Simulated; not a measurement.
**BeSe: how the settings move a relaxation**

How sensitive is a relaxation of BeSe to its settings? A reference run comes first, then one run with altered input.

Computed with an electronic-structure code (reference: DFT, PBEsol, PAW with the program's default frozen-core files, scalar-relativistic; relaxation of cell and atoms, unless a step's input says otherwise).

1 further run of the same task is left out (it didn't finish). Runs told in other sessions of the task aren't counted.

## (1) The structure to begin with

The structure is cubic, space group F-43m (No. 216). Conventional cell: a = 5.070 Å, b = 5.070 Å, c = 5.070 Å, α = 90.00°, β = 90.00°, γ = 90.00°. Be (site symmetry -43m) is surrounded by 4 Se at 2.20 Å. Se (site symmetry -43m) is surrounded by 4 Be at 2.20 Å.

Structure file:

```xyz
2
Lattice="0.0000 2.5350 2.5350 2.5350 0.0000 2.5350 2.5350 2.5350 0.0000" Properties=species:S:1:pos:R:3 pbc="T T T"
Be    0.0000    0.0000    0.0000
Se    3.8025    3.8025    3.8025
```

## (2) Baseline

Contents of input.yaml:

```yaml
crystal:
  lattice:
    - [0.0, 2.535, 2.535]
    - [2.535, 0.0, 2.535]
    - [2.535, 2.535, 0.0]
  atoms:
    - { symbol: Be, position: [0.0, 0.0, 0.0] }
    - { symbol: Se, position: [0.75, 0.75, 0.75] }
kpoints:
  mp_grid: { grid: [12, 12, 12] }
scf:
  occupations: { method: fermi_dirac, width: 0.1 }
hamiltonian:
  xc: pbesol
  pseudopotentials: { kind: paw }
relax:
  f_tol: 0.002
  max_steps: 80
  cell: {}
output:
  forces: true
  stress: true
  write_density: true
  write_potential: true
  elf: true
  volumetric_format: npy
```

Command:

```sh
> dft run input.yaml --threads 1 --pin off --max-ram 3072MiB --backend cpu --events-out ev --progress --plain --runs-dir out
```

From the output:

```text
[...]
Basis set: ecut = 420 eV, 609 PW (Γ), exchange–correlation on 48×48×48 points (8 copies of the dense FFT grid, shifted against one another)
[...]
k-points: 72 of 1728 (time reversal used)
[...]
SCF iter   1: F=—  HF=-5516.152855 eV  |F-HF|=—  |Δ(HF+E_count)|=         —  Δρ=2.18e-3  dr2=2.18e-3  ethr=1.77e-3  ⟨swp⟩=5.2  Hψ=5536  notcnv=0
preconditioner: auto → none  [insulator: Δε(μ)=2.376 eV  Ē_g=12.361 eV  σ=0.100 eV  W_gap=1.00  n_scr=8 (ndim 8)  ℏωp=18.4 eV  f_vac=0.008  D(μ)=0.00/eV (n_scr^D=0)  ε∞_Penn≈3.2]
SCF iter   2: F=—  HF=-5516.152039 eV  |F-HF|=—  |Δ(HF+E_count)|=   8.16e-4  Δρ=8.69e-4  dr2=3.03e-4  ethr=1.21e-5  ⟨swp⟩=2.1  Hψ=2113  notcnv=0
[...]
relax step   1: F+E_penalty+E_count = -5516.15203510 eV  Δ(F+E_penalty+E_count) = +0.000e0 eV  max|allowed force component| = 1.703e-16 eV/Å  Δτ_max = 0.0000 Å  P = +2.943 GPa  Ω = 32.581 Å³  (6 SCF iters, dr2 threshold 1.00e-7 eV, accepted)
[...]
Basis set: ecut = 420 eV, 645 PW (Γ), exchange–correlation on 48×48×48 points (8 copies of the dense FFT grid, shifted against one another)
[...]
relax step   2: F+E_penalty+E_count = -5516.16162012 eV  Δ(F+E_penalty+E_count) = -9.585e-3 eV  max|allowed force component| = 9.295e-17 eV/Å  Δτ_max = 0.0000 Å  P = +0.668 GPa  Ω = 33.450 Å³  energy of the carried Pulay correction = -7.985e-5 eV  (5 SCF iters
[...]
relax step   3: F+E_penalty+E_count = -5516.16216972 eV  Δ(F+E_penalty+E_count) = -5.496e-4 eV  max|allowed force component| = 7.691e-17 eV/Å  Δτ_max = 0.0000 Å  P = +0.032 GPa  Ω = 33.714 Å³  energy of the carried Pulay correction = -1.037e-4 eV  (4 SCF iters
Basis set: ecut = 420 eV, 645 PW (Γ), exchange–correlation on 50×50×50 points (8 copies of the dense FFT grid, shifted against one another)
[...]
SCF iter   5: F=—  HF=-5516.162279 eV  |F-HF|=—  |Δ(HF+E_count)|=  3.55e-10  Δρ=2.72e-7  dr2=2.30e-11  ethr=1.98e-12  ⟨swp⟩=2.9  Hψ=1567  notcnv=0
SCF iter   6: F=-5516.162279 eV  HF=-5516.162279 eV  |F-HF|=9.09e-13  |Δ(HF+E_count)|=  1.27e-11  Δρ=5.85e-8  dr2=6.00e-13  ethr=1.00e-12  ⟨swp⟩=5.0  Hψ=3531  notcnv=0
[...]
relax step   4: F+E_penalty+E_count = -5516.16227904 eV  Δ(F+E_penalty+E_count) = -1.093e-4 eV  max|allowed force component| = 5.175e-17 eV/Å  Δτ_max = 0.0000 Å  P = +0.034 GPa  Ω = 33.714 Å³  stress off target by 3.38e-2 GPa  SCF on the basis re-selected at t
[...]
SCF converged after 6 iterations
Free energy (F): -5516.162279 eV
[...]
E sigma→0 (E₀):  -5516.162279 eV
[...]
Fermi energy:    8.303582 eV
[...]
  P = ⅓ Tr σ = 0.0338 GPa (0.338 kbar)
[...]
--- Relaxed structure (3 steps of the walk, 3 accepted, 1 SCFs on fresh bases) ---
[...]
```

Run time: 9.9 s. Hardware: 1 thread of Arm Neoverse V2, shared host; peak memory 0.34 GiB.

## (3) A further run, with the input changed

input.yaml, as its differences from that of step 2:

```diff
@@ -9,5 +9,6 @@
 kpoints:
-  mp_grid: { grid: [12, 12, 12] }
+  mp_grid: { grid: [8, 8, 8] }
 scf:
-  occupations: { method: fermi_dirac, width: 0.1 }
+  occupations: { method: fixed }
+  mixing: { preconditioner: none }
 hamiltonian:
@@ -22,5 +23 @@
   stress: true
-  write_density: true
-  write_potential: true
-  elf: true
-  volumetric_format: npy
```

Command:

```sh
> dft run input.yaml --threads 1 --pin off --max-ram 3072MiB --backend cpu --events-out ev --progress --plain --runs-dir out
```

Output:

```text
Engine: dft
Pseudopotentials: kind: paw
Pseudopotential: Be, paw, valence charge 2, recommended cutoff 420 eV (normal), Be.paw
Pseudopotential: Se, paw, valence charge 16, recommended cutoff 420 eV (normal), Se.paw
Functional definition: PBEsol
  exchange = pbesol_x
  correlation = pbesol_c
Crystal: 2 atoms, lattice volume = 32.581 Å³
Basis set: ecut = 420 eV, 609 PW (Γ), exchange–correlation on 48×48×48 points (8 copies of the dense FFT grid, shifted against one another)
Bands: 13, of which v1, the nominal top of the filled ones, is band 9 counted from 1 (8 counted from 0)
Symmetry: 24 space group operations
Space group: F-43m (ITA 216), of the structure as read, at distance tolerance 3.2e-5 Å
k-points: 29 of 512 (time reversal used)
Non-local potential: Be, projectors of the file, l = 0: 2, l = 1: 2, l = 2: 1
Non-local potential: Se, projectors of the file, l = 0: 2, l = 1: 2, l = 2: 3, l = 3: 1
PAW form: soft (Blöchl's): semilocal exchange-correlation on the pseudo side does not see the compensation charge
PAW frozen core: Be, regenerated for the run's functional, and the local potential with it (the file was generated under x = pbe(κ = 0.804, μ = 0.2195149727645171), c = pbe(β = 0.06672455060314922))
PAW frozen core: Se, regenerated for the run's functional, and the local potential with it (the file was generated under x = pbe(κ = 0.804, μ = 0.2195149727645171), c = pbe(β = 0.06672455060314922))
PAW one-centre angular grid: Be, 110 points (default); XC on 64 Gauss nodes
PAW one-centre angular grid: Se, 590 points (default); XC on 64 Gauss nodes
Initial density: superposition of atomic densities (neutral atoms: chi_scale 0, normalization atom), corrected by the library's trained network
Initial wavefunctions: pseudopotential atomic-orbital guess
Functional: x = pbesol(κ = 0.804, μ = 0.12345679012345678), c = pbesol(β = 0.046)
SCF iter   1: F=—  HF=-5516.152315 eV  |F-HF|=—  |Δ(HF+E_count)|=         —  Δρ=2.14e-3  dr2=2.12e-3  ethr=1.77e-3  ⟨swp⟩=5.0  Hψ=1987  notcnv=0  defer=45
SCF iter   2: F=—  HF=-5516.151578 eV  |F-HF|=—  |Δ(HF+E_count)|=   7.37e-4  Δρ=8.67e-4  dr2=2.82e-4  ethr=1.18e-5  ⟨swp⟩=2.9  Hψ=920  notcnv=0  defer=52
SCF iter   3: F=—  HF=-5516.151573 eV  |F-HF|=—  |Δ(HF+E_count)|=   4.33e-6  Δρ=2.21e-4  dr2=9.09e-6  ethr=1.57e-6  ⟨swp⟩=2.0  Hψ=550  notcnv=0  defer=52
SCF iter   4: F=—  HF=-5516.151585 eV  |F-HF|=—  |Δ(HF+E_count)|=   1.14e-5  Δρ=6.56e-5  dr2=2.21e-6  ethr=5.05e-8  ⟨swp⟩=2.0  Hψ=636  notcnv=0
iter 5 did not close the SCF: its close was put off for the readings that it lacked (scf_convergence_deferred on its scf_iter line)
SCF iter   5: F=-5516.151584 eV  HF=-5516.151584 eV  |F-HF|=1.47e-8  |Δ(HF+E_count)|=   9.42e-7  Δρ=1.71e-5  dr2=5.36e-8  ethr=1.23e-8  ⟨swp⟩=2.0  Hψ=635  notcnv=0
SCF iter   6: F=-5516.151584 eV  HF=-5516.151584 eV  |F-HF|=1.32e-9  |Δ(HF+E_count)|=   2.70e-8  Δρ=1.52e-6  dr2=9.72e-10  ethr=2.98e-10  ⟨swp⟩=2.0  Hψ=1395  notcnv=0
SCF 1 converged in 6 iterations: F = -5516.151584 eV  dr2 = 9.72e-10
relax step   1: F+E_penalty+E_count = -5516.15158398 eV  Δ(F+E_penalty+E_count) = +0.000e0 eV  max|allowed force component| = 1.518e-16 eV/Å  Δτ_max = 0.0000 Å  P = +2.948 GPa  Ω = 32.581 Å³  (6 SCF iters, dr2 threshold 1.00e-7 eV, accepted)
Crystal: 2 atoms, lattice volume = 33.452 Å³
Basis set: ecut = 420 eV, 645 PW (Γ), exchange–correlation on 48×48×48 points (8 copies of the dense FFT grid, shifted against one another)
Initial density: handed on by an earlier stage of this run
Initial wavefunctions: those handed on with the density
iter 1 solved again at ethr=1.03e-5 eV; its pass at ethr=3.10e-3 eV (dr2=1.86e-3 eV) is discarded
SCF iter   1: F=—  HF=-5516.161816 eV  |F-HF|=—  |Δ(HF+E_count)|=         —  Δρ=1.89e-3  dr2=1.92e-3  ethr=1.03e-5  ⟨swp⟩=2.0  Hψ=2149  notcnv=0  defer=17
automatic band count: iteration 1 solves 12 bands in place of 13: the levels show a gap, and the empty bands left out lie too high to hold charge; the band table lists the bands solved (type scf.n_extra_bands for more)
SCF iter   2: F=—  HF=-5516.161237 eV  |F-HF|=—  |Δ(HF+E_count)|=   5.80e-4  Δρ=6.15e-4  dr2=2.02e-4  ethr=1.03e-5  ⟨swp⟩=2.0  Hψ=475  notcnv=0  defer=24
SCF iter   3: F=—  HF=-5516.161197 eV  |F-HF|=—  |Δ(HF+E_count)|=   3.96e-5  Δρ=1.17e-4  dr2=4.08e-6  ethr=1.12e-6  ⟨swp⟩=2.0  Hψ=464  notcnv=0  defer=23
SCF iter   4: F=—  HF=-5516.161201 eV  |F-HF|=—  |Δ(HF+E_count)|=   3.79e-6  Δρ=3.85e-5  dr2=4.22e-7  ethr=1.11e-9  ⟨swp⟩=5.0  Hψ=1398  notcnv=0
SCF iter   5: F=-5516.161201 eV  HF=-5516.161201 eV  |F-HF|=2.09e-8  |Δ(HF+E_count)|=   1.96e-7  Δρ=1.02e-5  dr2=2.29e-8  ethr=1.11e-9  ⟨swp⟩=4.0  Hψ=1185  notcnv=0
SCF 2 converged in 5 iterations: F = -5516.161201 eV  dr2 = 2.29e-8
relax step   2: F+E_penalty+E_count = -5516.16120130 eV  Δ(F+E_penalty+E_count) = -9.617e-3 eV  max|allowed force component| = 6.693e-17 eV/Å  Δτ_max = 0.0000 Å  P = +0.668 GPa  Ω = 33.452 Å³  energy of the carried Pulay correction = -8.053e-5 eV  (5 SCF iters, dr2 threshold 2.00e-7 eV, accepted)
Crystal: 2 atoms, lattice volume = 33.716 Å³
iter 1 solved again at ethr=9.44e-7 eV; its pass at ethr=3.10e-3 eV (dr2=1.70e-4 eV) is discarded
SCF iter   1: F=—  HF=-5516.161803 eV  |F-HF|=—  |Δ(HF+E_count)|=         —  Δρ=5.53e-4  dr2=1.66e-4  ethr=9.44e-7  ⟨swp⟩=2.0  Hψ=2173  notcnv=0  defer=21
automatic band count: iteration 1 solves 12 bands in place of 13: the levels show a gap, and the empty bands left out lie too high to hold charge; the band table lists the bands solved (type scf.n_extra_bands for more)
SCF iter   2: F=—  HF=-5516.161755 eV  |F-HF|=—  |Δ(HF+E_count)|=   4.82e-5  Δρ=1.80e-4  dr2=1.78e-5  ethr=9.20e-7  ⟨swp⟩=2.0  Hψ=414  notcnv=0  defer=24
SCF iter   3: F=—  HF=-5516.161752 eV  |F-HF|=—  |Δ(HF+E_count)|=   3.26e-6  Δρ=3.50e-5  dr2=3.59e-7  ethr=9.88e-8  ⟨swp⟩=2.0  Hψ=460  notcnv=0  defer=27
SCF iter   4: F=-5516.161752 eV  HF=-5516.161752 eV  |F-HF|=1.10e-8  |Δ(HF+E_count)|=   1.57e-8  Δρ=1.19e-5  dr2=4.01e-8  ethr=1.11e-9  ⟨swp⟩=4.2  Hψ=1245  notcnv=0
SCF 3 converged in 4 iterations: F = -5516.161752 eV  dr2 = 4.01e-8
relax step   3: F+E_penalty+E_count = -5516.16175197 eV  Δ(F+E_penalty+E_count) = -5.507e-4 eV  max|allowed force component| = 8.529e-17 eV/Å  Δτ_max = 0.0000 Å  P = +0.032 GPa  Ω = 33.716 Å³  energy of the carried Pulay correction = -1.045e-4 eV  (4 SCF iters, dr2 threshold 2.00e-7 eV, accepted)
Basis set: ecut = 420 eV, 645 PW (Γ), exchange–correlation on 50×50×50 points (8 copies of the dense FFT grid, shifted against one another)
Initial wavefunctions: pseudopotential atomic-orbital guess (no wavefunctions were taken with the density)
iter 1 solved again at ethr=3.77e-7 eV; its pass at ethr=3.10e-3 eV (dr2=6.78e-5 eV) is discarded
SCF iter   1: F=—  HF=-5516.161169 eV  |F-HF|=—  |Δ(HF+E_count)|=         —  Δρ=6.31e-4  dr2=2.86e-6  ethr=3.77e-7  ⟨swp⟩=2.0  Hψ=2842  notcnv=0  defer=51
SCF iter   2: F=—  HF=-5516.161706 eV  |F-HF|=—  |Δ(HF+E_count)|=   5.36e-4  Δρ=3.16e-4  dr2=7.28e-7  ethr=1.59e-8  ⟨swp⟩=2.1  Hψ=451  notcnv=0  defer=39
SCF iter   3: F=—  HF=-5516.161870 eV  |F-HF|=—  |Δ(HF+E_count)|=   1.64e-4  Δρ=1.67e-5  dr2=3.45e-9  ethr=4.04e-9  ⟨swp⟩=2.0  Hψ=434  notcnv=0
SCF iter   4: F=—  HF=-5516.161870 eV  |F-HF|=—  |Δ(HF+E_count)|=   4.48e-7  Δρ=1.16e-6  dr2=4.12e-10  ethr=1.92e-11  ⟨swp⟩=2.0  Hψ=638  notcnv=0
SCF iter   5: F=—  HF=-5516.161870 eV  |F-HF|=—  |Δ(HF+E_count)|=  3.84e-10  Δρ=3.13e-7  dr2=2.98e-11  ethr=2.29e-12  ⟨swp⟩=2.9  Hψ=631  notcnv=0
SCF iter   6: F=-5516.161870 eV  HF=-5516.161870 eV  |F-HF|=3.64e-12  |Δ(HF+E_count)|=  6.37e-12  Δρ=5.81e-8  dr2=5.78e-13  ethr=1.00e-12  ⟨swp⟩=5.0  Hψ=1404  notcnv=0
SCF 4 converged in 6 iterations: F = -5516.161870 eV  dr2 = 5.78e-13
relax step   4: F+E_penalty+E_count = -5516.16187033 eV  Δ(F+E_penalty+E_count) = -1.184e-4 eV  max|allowed force component| = 7.633e-17 eV/Å  Δτ_max = 0.0000 Å  P = +0.034 GPa  Ω = 33.716 Å³  stress off target by 3.38e-2 GPa  SCF on the basis re-selected at this cell (its energy is not comparable with the rows above)  (6 SCF iters)
basis re-selected at this cell: Δ(F+E_penalty+E_count) = -1.184e-4 eV, ΔP = +0.002 GPa vs the last step (what re-selecting the basis moved, of the pressure what is left beyond the Pulay correction that the steps carried, after the strain that the cell walked since its last selection, with what the two solves' SCF thresholds leave and, on support functions, any second-order correction that the steps lacked; it is no measure of the basis error at this ecutwfc). The dense FFT grid was sized anew with the basis: this SCF ran on 25×25×25 points, the steps before it on 24×24×24, so part of this shift can come from that change (see relax.cell in the input reference). This SCF's stress stands 3.38e-2 GPa from its target on what of the cell is left free (relax.cell.stress_tol is 5.00e-2 GPa) and its largest allowed force component is 7.63e-17 eV/Å (relax.f_tol is 2.00e-3 eV/Å): within both
SCF converged after 6 iterations
Free energy (F): -5516.161870 eV
Harris-Foulkes:  -5516.161870 eV  (|F-HF|=3.64e-12)
Internal energy: -5516.161870 eV  (E = F + TS)
E sigma→0 (E₀):  -5516.161870 eV
Fermi energy:    7.013712 eV
--- Per-component energies (eV) ---
  E_band       = -383.783787
  E_kinetic    = 139.434865
  E_local      = -2516.097840  (includes V_loc(G=0)·N_el)
  E_nonlocal   = -588.896801
  E_hartree    = 1241.785286
  E_xc         = -123.180767
  E_vxc        = -119.280301  (∫ρ·V_xc dr)
  E_paw        = -1924.549044  (= ΣΔE_a)
  E_vpaw       = 217.486284  (= ΣTr[D̂ρ^β])
  E_aug_tail   = -0.000563  (compensation charges beyond the density's cutoff)
  E_ewald      = -1745.674988
  E_core_change = 1.017982  (= ΣΔE_core)
  E_smearing   = -0.000000  (= −TS)
  E_closure    = -0.000000  (closes the sum)
  Σ components = -5516.161870   (vs F -5516.161870, Δ=0.00e0)
--- Forces (eV/Å), atoms counted from 1 ---
  atom   1  Be    -0.00000000     0.00000000     0.00000000
  atom   2  Se     0.00000000     0.00000000     0.00000000
  max |Σ_I F_I| component: 1.43e-16 eV/Å
--- Stress (GPa, compression-positive) ---
        0.033763       0.000000       0.000000
       -0.000000       0.033763       0.000000
       -0.000000       0.000000       0.033763
  P = ⅓ Tr σ = 0.0338 GPa (0.338 kbar)
--- Relaxed structure (3 steps of the walk, 3 accepted, 1 SCFs on fresh bases) ---
  F+E_penalty+E_count = -5516.16187033 eV   max|allowed force component| = 7.633e-17 eV/Å   (the final SCF, on the basis selected at the relaxed cell)
  cell:  # Å, volume = 33.7159 Å³
    - [2.624116596941229e-33, 2.5641008647121577, 2.5641008647121577]
    - [2.5641008647121577, 3.579498853109152e-33, 2.5641008647121577]
    - [2.5641008647121577, 2.5641008647121577, 5.7959856874187336e-33]
  atoms:
    - { symbol: Be, position: [8.042514406572684e-34, -6.71297696961897e-34, -8.418425289044716e-34] }
    - { symbol: Se, position: [0.75, 0.75, 0.75] }
```

Wall time 3.9 s (1 thread of Arm Neoverse V2, shared host); peak memory 0.29 GiB.

## (4) A look at that input

This run ends as converged. Convergence says nothing about whether the input makes sense.

Fixed occupations are right only where a gap separates filled from empty bands at every k-point. This system has one (2.47 eV on the mesh), so they are sound here.

The occupations need no remedy; a run with other occupations serves as a check.

Changing the k-point mesh, smearing and mixing leaves the energy as it was (+0.2 meV/atom).

## (5) All runs together

| run | ending | energy change | pressure (GPa) | gap (eV) | force (eV/Å) | cycles | time |
| --- | --- | --- | --- | --- | --- | --- | --- |
| reference | converged | 0 | 0.0 | 2.47 | 0.00 | 21 | 9.9 s |
| 1: mp_grid.grid [8, 8, 8], occupations.method fixed, preconditioner none | converged | +0.2 meV/atom (σ→0) | 0.0 | 2.47 | 0.00 | 21 | 3.9 s |

Times don't compare one to one where runs were asked for different outputs or read a saved state (see the inputs); cycles may leave out searches for a lower state.

What this shows: Changing the k-point mesh, smearing and mixing hardly moves the energy: +0.2 meV/atom.
